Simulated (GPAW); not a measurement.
# MnAu2 (P1) in GPAW: single point with PBEsol

Aim: the single point of MnAu2 with PBEsol.

All numbers are computed with GPAW 26.7.0; they aren't measurements. Logs are shortened: lines on timing, memory, paths and dates and some standing lists are left out, and cuts for length are marked. The log counts tension as positive stress, the text compression.

## Step 1: The cell of the first run

The typed cell holds 3 atoms: a = 4.910 Å, b = 4.910 Å, c = 4.910 Å, α = 139.95°, β = 139.95°, γ = 57.93°.

## Step 2: Single point, PBEsol, collinear spin, ferromagnetic start (atoms moved at random, drawn with an rms of 0.05 Å)

Contents of run.py:

```python
from ase import Atoms
from ase.dft.bandgap import bandgap
from ase.io import write
from ase.units import GPa
from ase.parallel import parprint
from gpaw import GPAW, PW, setup_paths

setup_paths.insert(0, '.')

atoms = Atoms(['Au', 'Au', 'Mn'],
              cell=[[-1.6815, 1.6815, 4.296],
                    [1.6815, -1.6815, 4.296],
                    [1.6815, 1.6815, -4.296]],
              scaled_positions=[[0.651423, 0.658672, 0.00805],
                                [0.350152, 0.339891, -0.01012],
                                [0.000587, 0.00722, 0.013288]],
              pbc=True)
atoms.set_initial_magnetic_moments([0.0, 0.0, 4.0])

calc = GPAW(mode=PW(600),
            xc='PBEsol',
            kpts={'size': (11, 11, 11), 'gamma': True},
            occupations={'name': 'fermi-dirac', 'width': 0.05},
            nbands=35,
            convergence={'density': 1e-05, 'energy': 1e-05},
            maxiter=150,
            txt='gpaw.txt')
atoms.calc = calc
energy = atoms.get_potential_energy()
forces = atoms.get_forces()
stress = atoms.get_stress()
calc.write('gs.gpw')
write('result.traj', atoms)
parprint(f'Energy: {energy:.6f} eV')
parprint('Forces (eV/A):')
parprint(forces.round(4))
parprint('Stress (GPa):', (stress / GPa).round(3))
parprint('Moments:', calc.get_magnetic_moments().round(3))
parprint('Fermi level:', round(calc.get_fermi_level(), 4), 'eV')
parprint(f'Gap: {bandgap(calc)[0]:.4f} eV, direct: {bandgap(calc, direct=True)[0]:.4f} eV')
```

Potentials or basis: PAW data sets generated in the run's folder for this functional, pw.

Run with:

```bash
$ gpaw-setup -f PBEsol Au Mn
$ OMP_NUM_THREADS=1 mpirun -n 4 gpaw python run.py
```

gpaw.txt:

```text
__  _  _
 | _ |_)|_||  |
 |__||  | ||/\| - 26.7.0

Input parameters:
  mode=PW(ecut=600.0),
  convergence={'density': 1e-05, 'energy': 1e-05},
  kpts=MonkhorstPack(size=(11, 11, 11), gamma=True),
  maxiter=150,
  nbands=35,
  occupations=Occupations(name='fermi-dirac', width=0.05),
  xc=XC(name='PBEsol')

Diagonalizing LCAO Hamiltonian
Converting LCAO to pw mode

       Au

       Au

       Mn

Atoms  # Å, Bohr magnetons
|   | symbol |         x |        y |         z |    initial magnetic moments |
|---|--------|-----------|----------|-----------|-----------------------------|
| 0 |     Au |  0.025725 | 0.001347 |  5.593585 | ( 0.0000,  0.0000,  0.0000) |
| 1 |     Au | -0.034271 | 0.000237 |  3.007900 | ( 0.0000,  0.0000,  0.0000) |
| 2 |     Mn |  0.033497 | 0.011190 | -0.023546 | ( 0.0000,  0.0000,  4.0000) |

Unit cell  # Å
| periodic |         x |         y |         z |  lengths |     angles |
|----------|-----------|-----------|-----------|----------|------------|
|      yes | -1.681500 |  1.681500 |  4.296000 | 4.910244 | 139.947905 |
|      yes |  1.681500 | -1.681500 |  4.296000 | 4.910244 | 139.947905 |
|      yes |  1.681500 |  1.681500 | -4.296000 | 4.910244 |  57.932407 |

Number of symmetries: 1
Symmetry operations  # r_c * U_cc + t_c -> r_c
|   | kind |            matrix            |
|---|------|------------------------------|
| 0 |  E   |  1, 0, 0,  0, 1, 0,  0, 0, 1 |

BZ-sampling:
  Number of BZ points: 1331
  Number of IBZ points: 666

  Monkhorst-Pack size: [11, 11, 11]
  Monkhorst-Pack shift: [0, 0, 0]

K-points  # in reciprocal-cell coordinates
|     |                                coordinates |     weight |
|-----|--------------------------------------------|------------|
|   0 | (  0.00000000,   0.00000000,   0.00000000) | 0.00075131 |
|   1 | (  0.00000000,   0.00000000,   0.09090909) | 0.00150263 |
|   2 | (  0.00000000,   0.00000000,   0.18181818) | 0.00150263 |
|   3 | (  0.00000000,   0.00000000,   0.27272727) | 0.00150263 |
|   4 | (  0.00000000,   0.00000000,   0.36363636) | 0.00150263 |
|   5 | (  0.00000000,   0.00000000,   0.45454545) | 0.00150263 |
|   6 | (  0.00000000,   0.09090909,  -0.45454545) | 0.00150263 |
|   7 | (  0.00000000,   0.09090909,  -0.36363636) | 0.00150263 |
|   8 | (  0.00000000,   0.09090909,  -0.27272727) | 0.00150263 |
|   9 | (  0.00000000,   0.09090909,  -0.18181818) | 0.00150263 |
| ... |                                            |            |
| 665 | (  0.45454545,   0.45454545,   0.45454545) | 0.00150263 |

Plane wave coefficients: 1638
Cutoff: 600.0 eV

Spin-components: 2 (collinear spins)
Bands:           35
Projectors:      18
Spin-degeneracy: 1
Datatype:        complex128

Parallelization:
  kpt:    4
  domain: 1
  band:   1

Density:
  Valence electrons: 37.0
  Components: 2
  Grid points: [28 28 28]
  Charge: 0.0  # |e|

Potential:
  Grid points: [28 28 28]

species:
  Au:
    name:    Gold
    Z:       79.0
    valence: 11
    core:    68
    charge:  0.0  # [|e|]
    compensation charges:
      type: gauss
      rc: 0.42  # [Å]
      lmax: 2
    cutoffs:
      filter: 2.33  # [Å]
      core: 2.81  # [Å]
    projectors
    | kind |    occ | energy [eV] | rcut [Å] |
    |------|--------|-------------|----------|
    |   6s |  1.000 |      -5.766 |    1.323 |
    |   6p |  0.000 |      -0.708 |    1.323 |
    |   5d | 10.000 |      -6.915 |    1.323 |
    |    s |        |      21.446 |    1.323 |
    |    p |        |      26.504 |    1.323 |
    |    d |        |      20.296 |    1.323 |

    Using partial waves for Au as LCAO basis

  Mn:
    name:    Manganese
    Z:       25.0
    valence: 15
    core:    10
    charge:  0.0  # [|e|]
    compensation charges:
      type: gauss
      rc: 0.38  # [Å]
      lmax: 2
    cutoffs:
      filter: 2.14  # [Å]
      core: 0.86  # [Å]
    projectors
    | kind |    occ | energy [eV] | rcut [Å] |
    |------|--------|-------------|----------|
    |   3s |  2.000 |     -85.624 |    1.275 |
    |   4s |  2.000 |      -5.124 |    1.275 |
    |   3p |  6.000 |     -54.486 |    1.281 |
    |   4p |  0.000 |      -1.348 |    1.281 |
    |   3d |  5.000 |      -6.794 |    1.138 |
    |    d |        |      20.417 |    1.138 |

    Using partial waves for Mn as LCAO basis

Reference energy: -1064394.624124  # eV

eigensolver:
  PPCG
  Converge bands: occupied
  niter=2

density mixing:
  MSR1-Mixer
  Pratt-step length: 0.05
  Maximum mixing coefficient: 0.75
  Old densities: 10
  SVD Regularization: 0.005
  Good broyden scale: 1.0
  Trust region scale: 1.0
  Backstep threshold: 4.0
  History deletion threshold: 6.0
  Fourier metric: weight=20.0, sigma=0.015

occupation numbers:
  Fermi-Dirac:
    width: 0.0500  # eV

poisson solver:
  ecut: 4800.0  # eV

xc functional:
  name: PBEsol with 2 nearest neighbor stencil

convergence criteria:
- Maximum integral of absolute [dens]ity change: 1e-05 electrons / valence electron
- Maximum [total energy] change in last 3 cyles: 1e-05 eV / valence electron
- Maximum integral of absolute [eigenst]ate change: 4e-08 eV^2 / valence electron
maximum number of iterations: 150

SCF iterations
|iter     | |      energy | eigst |  dens |  magmom |
|---------|-|-------------|-------|-------|---------|
|iter:   1| |  -20.949585 | +0.13 |       |  +4.0027|
|iter:   2| |  -19.299059 | -2.04 | -0.81 |  +3.9708|
|iter:   3| |  -18.322261 | -2.30 | -1.01 |  +3.9640|
|iter:   4| |  -18.012931 | -2.25 | -1.27 |  +3.9613|
|iter:   5| |  -18.000755 | -3.63 | -1.73 |  +3.9588|
|iter:   6| |  -18.002017 | -3.35 | -1.89 |  +3.9787|
|iter:   7| |  -18.000434 | -4.31 | -2.25 |  +3.9932|
|iter:   8| |  -18.000129 | -5.65 | -2.84 |  +3.9913|
|iter:   9| |  -18.000138c| -6.42 | -3.25 |  +3.9883|
|iter:  10| |  -18.000142c| -6.96 | -3.66 |  +3.9864|
|iter:  11| |  -18.000142c| -8.21c| -4.23 |  +3.9860|
|iter:  12| |  -18.000142c| -7.91c| -4.47 |  +3.9854|
|iter:  13| |  -18.000142c| -8.62c| -5.02c|  +3.9853|

Converged in 13 steps
Energy contributions relative to reference atoms: (reference = -1064394.624124)

Energy contributions:
  Kinetic:         -14.894297
  Coulomb:          12.939421
  Zero:              0.515769
  External:          0.000000
  Xc:              -16.556589
  Entropy:          -0.008893
  Spinorbit:         0.000000
  ----------------------------
  Free energy:     -18.004589
  Extrapolated:    -18.000142

dipole moment: (-3.588078, -3.722201, -9.594886)  # |e|*Ang

Total magnetic moment: (0.000000, 0.000000, 3.985314)

Local magnetic moments
|        x |        y |        z |
|----------|----------|----------|
| 0.000000 | 0.000000 | 0.056756 |  # Au   0
| 0.000000 | 0.000000 | 0.063373 |  # Au   1
| 0.000000 | 0.000000 | 3.697518 |  # Mn   2

Fermi level: 9.432
Eigenvalues  # (at kpt = [0.000, 0.000, 0.000])
| band index |      eig [eV] | occ [0-1] |      eig [eV] | occ [0-1] |
|------------|---------------|-----------|---------------|-----------|
|          0 |       -71.473 |     1.000 |       -67.380 |     1.000 |
|        ... |               |           |               |           |
|         10 |         4.865 |     1.000 |         4.931 |     1.000 |
|         11 |         4.877 |     1.000 |         4.943 |     1.000 |
|         12 |         5.145 |     1.000 |         5.211 |     1.000 |
|         13 |         5.166 |     1.000 |         5.235 |     1.000 |
|         14 |         6.204 |     1.000 |         6.267 |     1.000 |
|         15 |         6.287 |     1.000 |         8.381 |     1.000 |
|         16 |         6.977 |     1.000 |        10.216 |     0.000 |
|         17 |         6.990 |     1.000 |        10.228 |     0.000 |
|         18 |         7.512 |     1.000 |        10.512 |     0.000 |
|         19 |         8.017 |     1.000 |        11.136 |     0.000 |
|         20 |        11.617 |     0.000 |        12.749 |     0.000 |
|         21 |        12.615 |     0.000 |        13.425 |     0.000 |
|         22 |        18.521 |     0.000 |        19.160 |     0.000 |
|         23 |        18.549 |     0.000 |        19.197 |     0.000 |
|         24 |        19.059 |     0.000 |        19.594 |     0.000 |
|         25 |        19.089 |     0.000 |        19.623 |     0.000 |
|        ... |               |           |               |           |
|         34 |        33.352 |     0.000 |        34.272 |     0.000 |

No gap
No difference between direct/indirect transitions

Forces  # eV/Ang
|        x |        y |        z |
|----------|----------|----------|
| -0.03157 |  0.03455 |  1.96111 |  # Au   0
|  0.34354 |  0.04787 | -2.14379 |  # Au   1
| -0.31196 | -0.08242 |  0.18271 |  # Mn   2

Stress tensor  # eV/Ang^3
|         x |         y |         z |
|-----------|-----------|-----------|
|  0.000027 | -0.000342 | -0.000406 |
| -0.000342 | -0.000849 |  0.000111 |
| -0.000406 |  0.000111 | -0.062610 |

# Writing to gs.gpw (mode='')
```

Run time: 9.4 min. Hardware: 4 MPI ranks of Arm Neoverse V2, shared host; peak memory 0.59 GiB.

What came out:

```
Free energy            : -18.0046 eV
Pressure               : 3.4 GPa
Largest force          : 2.172 eV/Å
Band gap on the k mesh : none (metal or under the smearing width)
Net moment             : 3.99 μB per cell
Site moments           : Au +0.06; Mn +3.70 μB
```

Forces on the atoms (eV/Å):
```
Au  -0.032  0.035  1.961
Au   0.344  0.048 -2.144
Mn  -0.312 -0.082  0.183
```

Stress tensor (GPa, compression positive):
```
 0.00  0.05  0.07
 0.05  0.14 -0.02
 0.07 -0.02 10.03
```

Caveat: with these Cu and Au data sets, volumes or pressures lay over 1.5 % or 2 GPa off other programs in two to four cells of ten. The run has no spin-orbit coupling, so splittings on Au are missing.
